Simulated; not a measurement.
Single points with PBE, PAW, spin-restricted, at the geometries given.

Task: Rank them by band gap on the k mesh, smallest first (a metal counts as zero).
A.
Ca3GeN (420 eV, 7×7×7 mesh on the cell that ran, as a rule the primitive one, fermi-dirac 0.1 eV)
```
N Ge Ca
1.0
     4.80523    0.00000    0.00000
     0.00000    4.80523    0.00000
     0.00000    0.00000    4.80523
N Ge Ca
1 1 3
Direct
  0.50000 0.50000 0.50000
  0.00000 0.00000 0.00000
  0.00000 0.50000 0.50000
  0.50000 0.00000 0.50000
  0.50000 0.50000 0.00000
```
B.
Sr2TaGaO6 (420 eV, 6×6×6 mesh on the cell that ran, as a rule the primitive one, gaussian 0.0401 eV)
Space group I4/m (No. 87). a = 5.579 Å, b = 5.579 Å, c = 7.899 Å, α = 90.00°, β = 90.00°, γ = 90.00°
| atom | site | symmetry | x | y | z |
| --- | --- | --- | --- | --- | --- |
| Sr | 4d | -4.. | 0.0000 | 0.5000 | 0.2500 |
| Ga | 2a | 4/m.. | 0.0000 | 0.0000 | 0.0000 |
| Ta | 2b | 4/m.. | 0.5000 | 0.5000 | 0.0000 |
| O | 4e | 4.. | 0.5000 | 0.5000 | 0.2501 |
| O | 8h | m.. | 0.2327 | 0.2671 | 0.0000 |
C.
Na3MoO3F3 (420 eV, 6×6×6 mesh on the cell that ran, as a rule the primitive one, fermi-dirac 0.1 eV)
```
Na F O Mo
1.0
     0.00000   -3.22303    4.63674
     2.72334   -1.72376   -4.63674
     5.85444    0.00000    0.00000
Na F O Mo
3 3 3 1
Direct
  0.22750 0.45500 0.31750
  0.73490 0.46980 0.79530
  0.51000 0.02000 0.47000
  0.82460 0.95660 0.69080
  0.35260 0.17720 0.69080
  0.13200 0.48460 0.69080
  0.25420 0.15480 0.15330
  0.69190 0.94610 0.15330
  0.90060 0.59250 0.15330
  0.00000 0.00000 0.00000
```

Result: A (metal), C (3.89 eV), B (4.10 eV).

Origins: Na3MoO3F3, a database entry at a rescaled volume; Sr2TaGaO6, a database entry at a rescaled volume; Ca3GeN, a database entry at a rescaled volume. Caveats for one or more cells: many states at the Fermi level without spin polarisation, so a magnetic state may lie lower.

Run times: 3 timed runs behind this (inputs of 5 to 10 atoms) took 29 s to 2.1 min of wall time each, on one thread of Arm Neoverse V2 (where recorded). Some hosts were shared with other jobs. The program was a development build.
